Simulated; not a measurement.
# Sr2CuO3 under changes of volume

One of the cells (14.415 Å³/atom); the others are scaled copies at fixed shape and fractional positions:

```xyz
6
Lattice="-1.7425 1.9560 6.3440 1.7425 -1.9560 6.3440 1.7425 1.9560 -6.3440" Properties=species:S:1:pos:R:3 pbc="T T T"
Sr    0.0000    1.9560    4.4713
Sr    1.7425    0.0000    1.8727
Cu    0.0000    1.9560    0.0000
O     0.0000    0.0000    0.0000
O     0.0000    1.9560    1.9540
O     1.7425    0.0000    4.3900
```

- Program: an electronic-structure code
- Functional: RPBE
- Potentials or basis: built-in PAW
- Cutoff: 420 eV (not typed: the program's choice for these potentials)
- k mesh: 10 × 10 × 10
- Occupations: fermi-dirac, width 0.05 eV
- Spin: no spin polarisation

```tsv
volume (Å³/atom)	energy over the lowest point (meV/atom)	pressure (GPa)	largest force (eV/Å)
13.550	78.79	15.5	0.541
13.838	53.87	12.3	0.446
14.127	34.34	9.5	0.359
14.415	19.64	6.9	0.279
14.703	?	?	?
14.992	2.88	2.6	0.157
15.280	0.00	0.7	0.180
```

Q: What does the run at 14.703 Å³/atom give?

A: Energy over the lowest point 9.29 meV/atom; pressure 4.6 GPa; largest force 0.206 eV/Å.

Worked out: A Birch-Murnaghan fit of order 3 (a polynomial in V^(-2/3)) to the other rows has its minimum at 15.40 Å³/atom, just outside them, with B0 = V·E''(V) = 90 GPa and B' = 4.6 at fixed shape and positions, which overstates the stiffness. It gives 9.32 meV/atom at 14.703 Å³/atom, against the run's 9.29, and -dE/dV = 4.6 GPa, against 4.6.

Energies are extrapolated to zero smearing.

Caveats: an odd number of electrons without spin polarisation forces a metal; a magnetic or distorted state may lie lower; the run has no spin polarisation; the PAW data sets come from PBE, with cores solved anew for the run's functional, which leaves a small shift of forces and pressure.

Timing: 7 timed runs behind this (RPBE single point; inputs of 6 atoms) took 11 to 20 s of wall time each (median 13 s), on 2 threads of Arm Neoverse V2. Launch command: `dft run input.yaml --threads 2 --pin off --max-ram 5120MiB --backend cpu --events-out ev --progress --plain --runs-dir out`. The hosts were shared with other jobs. The program was a development build.
